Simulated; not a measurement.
**Sr2NiTeO6: predicting SCF behaviour**

System: Sr2NiTeO6, the coordinates of a database entry, unrelaxed (space group C2/m); the cell holds 10 atoms. Forces or pressure are large there, so the entry is far from the computed equilibrium and may be faulty or of a sample under other conditions. Source: COD entry 1527664, which need not be the ambient phase.

```xyz
10
Lattice="4.8245 -2.8065 0.0000 4.8245 2.8065 0.0000 -3.2274 0.0000 4.5532" Properties=species:S:1:pos:R:3 pbc="T T T"
O     4.8676    0.0000    3.4513
O     1.5540    0.0000    1.1019
Te    0.0000    0.0000    0.0000
Sr    6.4299    0.0000    1.1383
Sr   -0.0083    0.0000    3.4149
O     4.0647   -1.4605    1.1005
O     2.3569   -1.4605    3.4527
O     2.3569    1.4605    3.4527
O     4.0647    1.4605    1.1005
Ni   -1.6137    0.0000    2.2766
```

Site labels below count the atoms in this order, from 1.

Method: DFT, PBE, PAW, plane waves, scalar-relativistic.

```json
{
 "Plane-wave cutoff": "420 eV",
 "k-point mesh": "4×4×4 (Γ-centred)",
 "Occupations": "Fermi–Dirac smearing, 0.05 eV",
 "Valence electrons": "90",
 "Spin": "collinear, starting moments Ni10 2.00 μB"
}
```

The starting density is a sum of atomic densities. β is the mixing step of the charge; the magnetisation has a step of its own, which the program sets unless it is named.

A semilocal functional without U tends to delocalise d and f electrons, and can give a metal where the real compound is an insulator. With one magnetic atom in the cell its copies can only be parallel; orders in a larger cell may lie lower. Only one magnetic start was run, with no search, so the state need not be the lowest.

Default run: converged in 19 iterations, non-magnetic, no gap on the k-mesh. The search for lower states is off, and runs that name a mixer don't switch to direct minimisation.

Question: Outcome with Anderson, β 0.02, history 2, no preconditioner (limit 80 iterations)?

Answer: Not converged after 80 iterations. The residual is still falling at the end, but too slowly: by 5.6 decades in 80 iterations (from 7.6e+01 to 2.1e-04 eV); the run has run out of iterations.

Question: What happens with MSR1 mixing, preconditioner Resta (limit 80 iterations)?

Answer: Converged in 21 iterations: the same free energy, Resta's filter was dropped, as the levels read as a metal's, so the mixing went unfiltered.

Question: Outcome with Broyden, β 0.1, history 2, no preconditioner (limit 80 iterations)?

Answer: Converged in 62 iterations: the same free energy.

Question: Rank these settings by the iterations they needed, fewest first.
A. Broyden, β 0.1, history 2, no preconditioner
B. Anderson, β 0.8, history 4, no preconditioner
C. 1 band beyond the filled ones

Answer: C (19), A (62), B (70).

Run times: 6 timed runs behind this (inputs of 10 atoms; 1 unconverged or failed) lasted 18 to 81 s of wall time each (median 39 s), on 2 threads of Arm Neoverse V2. Launch command: `dft run input.yaml --threads 2 --pin off --max-ram 5120MiB --backend cpu --events-out ev --progress --plain --runs-dir out`. The hosts were shared, and the program was a development build.
